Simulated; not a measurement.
Charge transition levels of the I on the Cl site in LiCl, term by term

Level of theory: DFT PBE, scalar-relativistic, plane waves, PAW. (420 eV cutoff, 2×2×2 k-mesh, shifted by half a step, Gaussian smearing of 0.01 eV, collinear spin in charge +1, -1 alone)

Host crystal, relaxed:

```
Li Cl
1.0
     0.00000    2.57447    2.57447
     2.57447    0.00000    2.57447
     2.57447    2.57447    0.00000
Li Cl
1 1
Direct
  0.00000 0.00000 0.00000
  0.50000 0.50000 0.50000
```

The I on the Cl site was set at (0.500, 0.500, 0.500) of the host cell, in a supercell of 32 sites (546 Å³), relaxed at fixed cell in each charge q. The host's Kohn–Sham gap is 6.26 eV and its static dielectric constant 15.4 (mean). For each charge: the supercell's free energy over the neutral one with q electrons exchanged at the valence band top, F(q) − F(0) + qE_v; the image-charge term; and the term that aligns the potential far from the defect with the host's.

Spin-orbit coupling is left out, which matters for the bands and energies of heavy elements.

```csv
q,F(q) − F(0) + qE_v (eV),image charge (eV),alignment (eV)
+1,-0.901,0.165,0.408
0,0.000,0.000,0.000
-1,7.454,0.165,-0.466
```

Add the terms and find the levels between neighbouring charges, ε(q/q′) = [A(q′) − A(q)]/(q − q′), with and without the two corrections.

A(q): -0.328 eV for +1, 0.000 eV for 0, 7.153 eV for -1.
```tsv
level	corrected (eV over E_v)	uncorrected (eV)
(+1/0)	0.33	0.90
(0/-1)	7.15	7.45
```

As a check, a point charge in a simple cubic cell of this volume has q²αe²/(2εL) = 0.162 q² eV (e² = 14.40 eV Å, α = 2.837, L = 8.17 Å); the shape of the real cell can change it somewhat. The term grows as q², so it pushes donor levels down and acceptor levels up. The program doubts the alignment for q = +1, so levels beside it are uncertain by about that term.

Which of these charges is lowest with the Fermi level at the valence band top, at mid-gap and at the conduction band bottom?

The line A(q) + qE_F that lies lowest gives the charge: +1 at E_F = 0.00 eV, 0 at E_F = 3.13 eV, 0 at E_F = 6.26 eV. (0/-1) falls outside this Kohn–Sham gap, so the change of charge isn't reached within it; the real gap is usually wider and may hold a localised level, while a level that comes from a carrier in the host's bands only marks the band edge and moves with it. In charge +1, -1 the cell has partly filled levels, from a carrier spread over the host's bands, a defect level that the small cell broadens into a band, or a degenerate defect level that the symmetric start can't split, so the levels beside it are doubtful. In charge -1 the extra carrier may sit in the host's bands, sampled away from their edge; a term of -0.82 eV would put the level beside it at that edge (it also undoes corrections that don't apply to a spread carrier) and isn't included above. Charges beyond those computed could lie lower near the band edges.

The neutral defect forms at 1.86 eV with atoms taken from and returned to the elements. What are the formation energies at those three Fermi levels, and what share of sites would hold the defect at 1200 K with E_F at mid-gap, if the host still stood at that temperature?

E_f = E_f(0) + A(q) + qE_F = 1.53, 1.86, 1.86 eV. In the dilute limit the share is exp(−E_f/k_BT) = exp(−1.857/0.1034) = 1.6×10⁻⁸, leaving out degeneracy and vibrational entropy. Both elements stand at their elemental potentials, a limit that the host or competing compounds often put out of reach. The small cell and the narrow Kohn–Sham gap leave errors of tenths of an eV or more, which change the share by orders of magnitude.

Time and hardware: 7 of the runs behind this took 3.3 to 36 s of wall time each (median 12 s), on 1 to 4 threads of Arm Neoverse N1 or Arm Neoverse V2 (where recorded). Of these: PBE single point, 5.5 s on 4 threads; PBE relaxation (3 runs), 12 to 36 s each on 4 threads. Launch command of the longest: `dft run input.yaml --threads 4 --pin off --max-ram 6144MiB --backend cpu --events-out ev --progress --plain --runs-dir out`. Each time covers all that its run computed. Some machines were shared with other jobs. The program was a development build.
